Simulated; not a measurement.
# ScCuO2, a database entry at a rescaled volume

```yaml
crystal:
  lattice:
    - [3.25623, 0.00000, 0.00000]
    - [-1.62812, 2.81998, 0.00000]
    - [0.00000, 0.00000, 11.55065]
  atoms:
    - { symbol: Cu, position: [0.33330, 0.66670, 0.25000] }
    - { symbol: Cu, position: [0.66660, 0.33330, 0.75000] }
    - { symbol: Sc, position: [0.00000, 0.00000, 0.00000] }
    - { symbol: Sc, position: [0.00000, 0.00000, 0.50000] }
    - { symbol: O, position: [0.33330, 0.66670, 0.08941] }
    - { symbol: O, position: [0.66660, 0.33330, 0.58941] }
    - { symbol: O, position: [0.33330, 0.66670, 0.41059] }
    - { symbol: O, position: [0.66670, 0.33340, 0.91059] }
```

Method: PBE, with U_eff = 2.28 eV on Cu d (all-electron-ortho-atomic projectors), no spin polarisation; PAW, plane waves to 420 eV, 9×9×3 Γ-centred mesh, fermi-dirac occupations (width 0.1 eV), atoms fixed.

**Band edges.** Within 0.7 eV of the edges, the states project mainly on Cu d (63 %) and O p (23 %) below the gap and on Sc d (51 %) and Cu s (16 %) above it.
**Contacts.** Cu–O at 1.85 Å: least valence density 0.79 e/Å³ and ELF 0.23 there. Sc–O at 2.14 Å: least valence density 0.46 e/Å³ and ELF 0.15 there. Both are smooth PAW fields, read partly inside the augmentation spheres.
**Electronic structure.** The gap is 2.67 eV, indirect (the least direct gap found is 2.72 eV).
**Forces.** The largest is on O6 (and as large on other atoms): 0.21 eV/Å, components (0.00, 0.00, -0.21). It makes 180° with the line to a nearest neighbour, Cu2 at 1.85 Å, pointing away from it.
**Stress.** The pressure is -2.2 GPa (compression positive), so with the atoms held at these fractions the cell would first shrink.
**Charges.** Bader charges in e: Sc +2.04, Cu +0.54, O -1.29. In the mean Sc gives up most and O takes most.

Origin: a database entry at a rescaled volume.

The run behind this (8 atoms in its input) took 70 s on one thread (processor not recorded). The program was a development build.
